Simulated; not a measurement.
## Two states of SrCuO2

```xyz
8
Lattice="1.7813 8.1573 0.0000 1.7813 -8.1573 0.0000 0.0000 0.0000 -3.9183" Properties=species:S:1:pos:R:3 pbc="T T T"
Sr    1.7813   -2.7506   -2.9387
Sr    1.7813    2.7506   -0.9796
Cu    1.7813   -7.1621   -2.9387
Cu    1.7813    7.1621   -0.9796
O     1.7813    7.2600   -2.9387
O     1.7813   -7.2600   -0.9796
O     1.7813   -5.2533   -2.9387
O     1.7813    5.2533   -0.9796
```

Level: r2SCAN, with U_eff = 3.11 eV on Cu d (all-electron-ortho-atomic projectors); 500 eV; 5×5×5 Γ-centred mesh; fermi-dirac occupations (width 0.1357 eV); the program, fixed geometry.

State A: Cu3 up, Cu4 up (collinear spin). State B: Cu3 up, Cu4 down (collinear spin).

Which state is lower, and how do they differ?

State A is lower by 4.0 meV an atom at zero smearing; in free energy at this smearing B lies +3.2 meV an atom from A. So small a gap isn't resolved on this mesh where a state is a metal.

```json
{"state": "A", "free energy (meV/atom)": "0.0", "largest moment in a small sphere (μB)": "0.62", "net moment (μB/cell)": "1.82", "gap on mesh (eV)": "0.04 (under the smearing)", "pressure (GPa)": "1.1", "largest force (eV/Å)": "0.35"}
{"state": "B", "free energy (meV/atom)": "3.2", "largest moment in a small sphere (μB)": "0.61", "net moment (μB/cell)": "0.00", "gap on mesh (eV)": "0.23", "pressure (GPa)": "1.2", "largest force (eV/Å)": "0.33"}
```

Origin: a database entry at a rescaled volume. Caveats: the k mesh is coarse if the cell is a metal; the gap is not wide against the smearing.

Run times: of two timed runs behind this (inputs of 8 atoms), the shorter needed 3.2 min of wall time and the longer 7.5 min, on one thread (processor not recorded). The program was a development build.
